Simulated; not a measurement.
Input and command of a calculation (plane waves; scalar-relativistic PAW potentials unless the input names others):

```yaml
crystal:
  lattice:
    - [3.9832742426, 0.0, 0.0]
    - [0.0, 3.9832742426, 0.0]
    - [0.0, 0.0, 26.0415005706]
  atoms:
    - { symbol: Se, position: [0.0, 0.5, 0.3264020818] }
    - { symbol: Zn, position: [0.5, 0.5, 0.3804811511] }
    - { symbol: Se, position: [0.5, 0.0, 0.4345602204] }
    - { symbol: Zn, position: [0.0, 0.0, 0.4859193496] }
    - { symbol: Se, position: [0.0, 0.5, 0.5435501626] }
    - { symbol: Zn, position: [0.5, 0.5, 0.604349853] }
    - { symbol: Ag, position: [0.0, 1.0, 0.6248206074], spin: 1.0 }
basis:
  ecutwfc: 420
  ecutrho_ratio: 2
kpoints:
  mp_grid: { grid: [7, 7, 1] }
hamiltonian:
  xc: pbesol
scf:
  occupations: { method: gaussian, width: 0.05 }
  max_iter: 100
output:
  forces: true
  eigenvalues: true
magnetization:
  spin_polarized: true
efield:
  axis: 3
  dipole_correction: true
  ramp_width: 0.04
```

```bash
dft run input.yaml --threads 2 --pin off --max-ram 5120MiB --backend cpu --events-out ev --progress --plain --runs-dir out
```

Abridged log:
```
Basis set: ecut = 420 eV, 8063 PW (Γ), exchange–correlation on 48×48×300 points (8 copies of the dense FFT grid, shifted against one another)
Bands: 63, of which v1, the nominal top of the filled ones, is band 52 counted from 1 (51 counted from 0)
Symmetry: 4 space group operations
k-points: 16 of 49
SCF iter   1: F=—  HF=-33639.582738 eV  |F-HF|=—  |Δ(HF+E_count)|=         —  Δρ=2.33e-2 (↑2.33e-2 ↓1.32e-2) dr2=2.43e1  dr2_m=6.35e-1  M=0.132 μB ∫|m|=0.165 μB  β_m=0.30  ethr=3.10e-3  p= 0.000 e·Å  D=-4.84e-6 V/Å  ΔV_dip=0.00 eV  dr2_dipole=1.02e1  V_vac-E_F(+/−)=5.50/5.50 eV  ⟨swp⟩=9.3  Hψ=9249  notcnv=0  defer=23
efield: sawtooth ramp at fractional position 0.9556 (placed from the atoms, in the widest stretch of the axis that holds none; the zero of the levels goes with the place), width 0.0400; the density the first Hamiltonian is built on has a dipole p =  0.000 e·Å; the dipole correction subtracts the counter field D = -4.84e-6 V/Å, which shifts the + side's vacuum level by +0.00 eV against the − side's; the planar-averaged density in the ramp window peaks in size at 1.3e-4 e/Å³
spin=Collinear: Resta preconditioning applied to the charge; magnetization (m = ρ↑ − ρ↓) channel mixes plain (no charge-response kernel on spin).
SCF iter   2: F=—  HF=-33646.279861 eV  |F-HF|=—  |Δ(HF+E_count)|=    6.70e0  Δρ=2.92e-2 (↑2.54e-2 ↓2.92e-2) dr2=3.55e2  dr2_m=3.89e-1  M=0.023 μB ∫|m|=0.055 μB  β_m=0.30  ethr=3.10e-3  p=0.661 e·Å  D=2.89e-1 V/Å  ΔV_dip=-7.54 eV  dr2_dipole=1.84e2  V_vac-E_F(+/−)=0.65/8.19 eV  ⟨swp⟩=5.0  Hψ=3939  notcnv=0  defer=159  κ⁻¹=1.0e0(r=1)
spin=Collinear: LDOS preconditioning applied to the charge; magnetization (m = ρ↑ − ρ↓) channel mixes plain (no charge-response kernel on spin).
SCF iter   3: F=—  HF=-33638.117339 eV  |F-HF|=—  |Δ(HF+E_count)|=    8.16e0  Δρ=9.80e-3 (↑9.19e-3 ↓9.80e-3) dr2=7.39e-1  dr2_m=1.93e-1  M=0.003 μB ∫|m|=0.061 μB  β_m=0.30  ethr=3.10e-3  p=0.117 e·Å  D=5.13e-2 V/Å  ΔV_dip=-1.34 eV  dr2_dipole=1.22e-2  V_vac-E_F(+/−)=5.04/6.38 eV  ⟨swp⟩=3.4  Hψ=2849  notcnv=0  defer=190  κ⁻¹=5.7e-4(r=2)
SCF iter   4: F=—  HF=-33637.971459 eV  |F-HF|=—  |Δ(HF+E_count)|=   1.46e-1  Δρ=6.45e-3 (↑6.27e-3 ↓6.45e-3) dr2=2.12e-1  dr2_m=1.01e-1  M=0.005 μB ∫|m|=0.043 μB  β_m=0.30  ethr=7.18e-4  p=0.134 e·Å  D=5.87e-2 V/Å  ΔV_dip=-1.53 eV  dr2_dipole=3.14e-5  V_vac-E_F(+/−)=4.95/6.48 eV  ⟨swp⟩=2.2  Hψ=2547  notcnv=0  defer=202  κ⁻¹=1.1e-4(r=3)
SCF iter   5: F=—  HF=-33637.930406 eV  |F-HF|=—  |Δ(HF+E_count)|=   4.11e-2  Δρ=3.95e-3 (↑3.95e-3 ↓3.92e-3) dr2=5.15e-2  dr2_m=5.30e-2  M=0.009 μB ∫|m|=0.028 μB  β_m=0.30  ethr=2.06e-4  p=0.145 e·Å  D=6.34e-2 V/Å  ΔV_dip=-1.65 eV  dr2_dipole=1.73e-2  V_vac-E_F(+/−)=4.95/6.60 eV  ⟨swp⟩=2.0  Hψ=3056  notcnv=0  defer=202  κ⁻¹=3.7e-6(r=4)
SCF iter   6: F=—  HF=-33637.934642 eV  |F-HF|=—  |Δ(HF+E_count)|=   4.24e-3  Δρ=2.77e-3 (↑2.69e-3 ↓2.77e-3) dr2=1.67e-3  dr2_m=2.78e-2  M=0.002 μB ∫|m|=0.024 μB  β_m=0.30  ethr=5.00e-5  p=0.135 e·Å  D=5.89e-2 V/Å  ΔV_dip=-1.53 eV  dr2_dipole=2.35e-4  V_vac-E_F(+/−)=5.00/6.54 eV  ⟨swp⟩=1.9  Hψ=2362  notcnv=0  defer=190  κ⁻¹=6.3e-7(r=5)
SCF iter   7: F=—  HF=-33637.937711 eV  |F-HF|=—  |Δ(HF+E_count)|=   3.07e-3  Δρ=1.99e-3 (↑1.96e-3 ↓1.99e-3) dr2=4.82e-4  dr2_m=1.46e-2  M=0.001 μB ∫|m|=0.018 μB  β_m=0.30  ethr=1.62e-6  p=0.133 e·Å  D=5.82e-2 V/Å  ΔV_dip=-1.52 eV  dr2_dipole=1.05e-7  V_vac-E_F(+/−)=5.02/6.54 eV  ⟨swp⟩=2.0  Hψ=2739  notcnv=0  defer=190
Mixer restart at iter 7: flushing history
spin-set hold released at iteration 7 (site moments contracting): the magnetisation degrees of freedom join the quasi-Newton model from the next iteration; the mixer history was flushed
SCF iter   8: F=—  HF=-33637.939265 eV  |F-HF|=—  |Δ(HF+E_count)|=   1.55e-3  Δρ=1.43e-3 (↑1.43e-3 ↓1.43e-3) dr2=2.36e-4  dr2_m=7.66e-3  M=0.000 μB ∫|m|=0.014 μB  β_m=0.65  ethr=4.68e-7  p=0.133 e·Å  D=5.81e-2 V/Å  ΔV_dip=-1.51 eV  dr2_dipole=3.76e-8  V_vac-E_F(+/−)=5.03/6.54 eV  ⟨swp⟩=2.0  Hψ=2436  notcnv=0  defer=190
density mixer auto → msr1: a metal under ldos (density of states about μ 0.65 of a free-electron gas's, 68 screened modes)
SCF iter   9: F=—  HF=-33637.941007 eV  |F-HF|=—  |Δ(HF+E_count)|=   1.74e-3  Δρ=5.31e-5 (↑2.71e-5 ↓5.31e-5) dr2=2.36e-5  dr2_m=1.77e-6  M= 0.000 μB ∫|m|=0.001 μB  β_m=0.61  ethr=2.29e-7  p=0.132 e·Å  D=5.77e-2 V/Å  ΔV_dip=-1.50 eV  dr2_dipole=6.75e-8  V_vac-E_F(+/−)=5.04/6.54 eV  ⟨swp⟩=2.0  Hψ=3461  notcnv=0  defer=190
SCF iter  10: F=—  HF=-33637.941027 eV  |F-HF|=—  |Δ(HF+E_count)|=   2.06e-5  Δρ=2.36e-5 (↑2.36e-5 ↓1.54e-5) dr2=5.02e-6  dr2_m=3.98e-7  M= 0.000 μB ∫|m|=0.001 μB  β_m=0.56  ethr=2.29e-8  p=0.132 e·Å  D=5.78e-2 V/Å  ΔV_dip=-1.50 eV  dr2_dipole=9.71e-8  V_vac-E_F(+/−)=5.04/6.54 eV  ⟨swp⟩=2.0  Hψ=3506  notcnv=0  defer=190
SCF iter  11: F=—  HF=-33637.941027 eV  |F-HF|=—  |Δ(HF+E_count)|=   3.62e-7  Δρ=8.07e-6 (↑8.07e-6 ↓6.67e-6) dr2=6.37e-7  dr2_m=1.28e-7  M= 0.000 μB ∫|m|=0.001 μB  β_m=0.71  ethr=4.87e-9  p=0.132 e·Å  D=5.78e-2 V/Å  ΔV_dip=-1.50 eV  dr2_dipole=1.03e-7  V_vac-E_F(+/−)=5.04/6.54 eV  ⟨swp⟩=2.2  Hψ=3258  notcnv=0  defer=190
SCF iter  12: F=—  HF=-33637.941027 eV  |F-HF|=—  |Δ(HF+E_count)|=   3.28e-7  Δρ=4.18e-6 (↑4.18e-6 ↓3.18e-6) dr2=1.99e-7  dr2_m=1.76e-8  M= 0.000 μB ∫|m|=0.000 μB  β_m=0.64  ethr=6.19e-10  p=0.132 e·Å  D=5.78e-2 V/Å  ΔV_dip=-1.50 eV  dr2_dipole=3.44e-8  V_vac-E_F(+/−)=5.04/6.54 eV  ⟨swp⟩=2.0  Hψ=3184  notcnv=0  defer=190
SCF iter  13: F=—  HF=-33637.941027 eV  |F-HF|=—  |Δ(HF+E_count)|=   1.30e-8  Δρ=1.36e-6 (↑1.17e-6 ↓1.36e-6) dr2=3.53e-8  dr2_m=1.03e-9  M= 0.000 μB ∫|m|=0.000 μB  β_m=0.56  ethr=9.71e-11  p=0.132 e·Å  D=5.78e-2 V/Å  ΔV_dip=-1.50 eV  dr2_dipole=9.06e-9  V_vac-E_F(+/−)=5.04/6.54 eV  ⟨swp⟩=18.0  Hψ=10476  notcnv=0
SCF iter  14: F=—  HF=-33637.941027 eV  |F-HF|=—  |Δ(HF+E_count)|=   1.86e-9  Δρ=5.99e-7 (↑5.51e-7 ↓5.99e-7) dr2=7.81e-9  dr2_m=2.73e-10  M= 0.000 μB ∫|m|=0.000 μB  β_m=0.49  ethr=3.43e-11  p=0.132 e·Å  D=5.78e-2 V/Å  ΔV_dip=-1.50 eV  dr2_dipole=1.76e-9  V_vac-E_F(+/−)=5.04/6.54 eV  ⟨swp⟩=4.0  Hψ=5647  notcnv=0
SCF iter  15: F=—  HF=-33637.941027 eV  |F-HF|=—  |Δ(HF+E_count)|=   1.08e-9  Δρ=2.75e-7 (↑1.84e-7 ↓2.75e-7) dr2=4.94e-10  dr2_m=1.70e-10  M= 0.000 μB ∫|m|=0.000 μB  β_m=0.59  ethr=7.58e-12  p=0.132 e·Å  D=5.78e-2 V/Å  ΔV_dip=-1.50 eV  dr2_dipole=1.74e-10  V_vac-E_F(+/−)=5.04/6.54 eV  ⟨swp⟩=3.1  Hψ=5097  notcnv=0
SCF iter  16: F=-33637.941027 eV  HF=-33637.941027 eV  |F-HF|=2.91e-11  |Δ(HF+E_count)|=  4.07e-10  Δρ=1.58e-7 (↑1.29e-7 ↓1.58e-7) dr2=4.64e-11  dr2_m=6.96e-11  M= 0.000 μB ∫|m|=0.000 μB  ethr=1.00e-12  p=0.132 e·Å  D=5.78e-2 V/Å  ΔV_dip=-1.50 eV  dr2_dipole=2.50e-12  V_vac-E_F(+/−)=5.04/6.54 eV  ⟨swp⟩=2.0  Hψ=3662  notcnv=0
SCF 1 converged in 16 iterations: F = -33637.941027 eV  dr2 = 4.64e-11
WARN: the starting moments were not kept: the SCF closed with an absolute magnetisation of 4.7e-5 μB, where they sum to 1 μB in size (1 site). That is at most 0.1 of that sum. Measured as dr2_m measures the in/out step, that magnetisation stands 4.6e-10 eV from none, at or under the dr2_threshold of 1.0e-7 eV: it is no larger than a step whose dr2_m would equal this threshold. The system may hold no moment; this SCF shows only that its start led to no more than that. To try another start: raise the starting moments (crystal.atoms[].spin, magnetization.per_species, magnetization.initial_magneti ...
SCF converged after 16 iterations
Magnetization:  0.0000 μB (51.5000 up, 51.5000 down)
Absolute magnetization: 0.0000 μB (∫|ρ↑−ρ↓|, with the PAW one-centre terms)
Spin contamination: 0.0000 ħ² per cell (⟨S²⟩ above its minimum at these occupations)
Per-site moments (μB) at R_I (Å): [(-2.05259173e-5, 1.00618953), (1.62272751e-7, 1.00618953), (-5.65201384e-7, 0.98960815), (9.79970064e-8, 0.98960815), (2.69378709e-7, 1.02868912), (8.14568885e-8, 1.04952722), (5.52101320e-8, 1.18247432)]
Free energy (F): -33637.941027 eV
Harris-Foulkes:  -33637.941027 eV  (|F-HF|=2.91e-11)
Internal energy: -33637.939469 eV  (E = F + TS)
E sigma→0 (E₀):  -33637.940248 eV
Entropy (-TS):   -0.001558 eV (-0.223 meV/atom)
Fermi energy:    -0.678204 eV
Dipole field:    D = 0.057761 V/Å  (p = 0.131893 e·Å, saw-weighted, corrected)
Work function:   Φ+ = 5.0375 eV   Φ− = 6.5417 eV
Levels:          The Fermi level and band energies are counted from a zero that moves with the ramp; work functions are not
Vacuum region:   at the solve's end the planar-averaged density reaches 1.27e-4 e/Å³ inside the ramp window [0.9172, 0.0340] (bound 1e-5 e/Å³), and -1.25e-4 e/Å³ on another of its planes
--- Forces (eV/Å), atoms counted from 1 ---
  atom   1  Se     0.00000000     0.00000000     0.34480416
  atom   2  Zn     0.00000000     0.00000000    -0.67062087
  atom   3  Se     0.00000000     0.00000000     0.32614444
  atom   4  Zn     0.00000000     0.00000000    -0.02165364
  atom   5  Se     0.00000000     0.00000000    -0.01887347
  atom   6  Zn     0.00000000     0.00000000     0.02080487
  atom   7  Ag     0.00000000     0.00000000     0.01968265
```

Problem. What should be changed?

Solution. The fault is a density cutoff too low for products of the waves, which reach up to 4 times the waves' cutoff (basis.ecutrho_ratio: not typed → 2, the first being the value of the sound run). Setting it back cures it. The log, from which this was withheld above, says: «Warning: basis.ecutrho_ratio = 2 (ecutrho = 840 eV) is below the records' recommended 1680 eV» «WARN: efield: at this solve's end the planar-averaged density reaches 1.27e-4 e/Å³ inside the ramp window [0.9172, 0.0340] (bound 1e-5 e/Å³), and -1.25e-4 e/Å³ on another of its planes; the window's nearer edge stands 7.61 Å from this solve's nearest atom along the axis. Its work functions, free energy, forces, stress, dipole, levels and responses can be off …» «settings of this run that can trade accuracy for cost: basis.ecutrho_ratio < 4. Do not mix this run's numbers with those of runs without the same settings; the input reference describes each key» The run converged all the same, with an energy at zero smearing 7.95 meV/atom below the reference's, largest force 0.671 eV/Å, no gap on the mesh, so convergence alone doesn't show that an input is right. A reference run on usual settings, whose relaxation ended at this geometry, converged, and the end of its own relaxation has largest force 0.679 eV/Å (on an atom or along a direction that it held fixed), no gap on the mesh.

Time: 68 s on 2 threads of Arm Neoverse V1, with other jobs on the host, peak memory 0.92 GiB.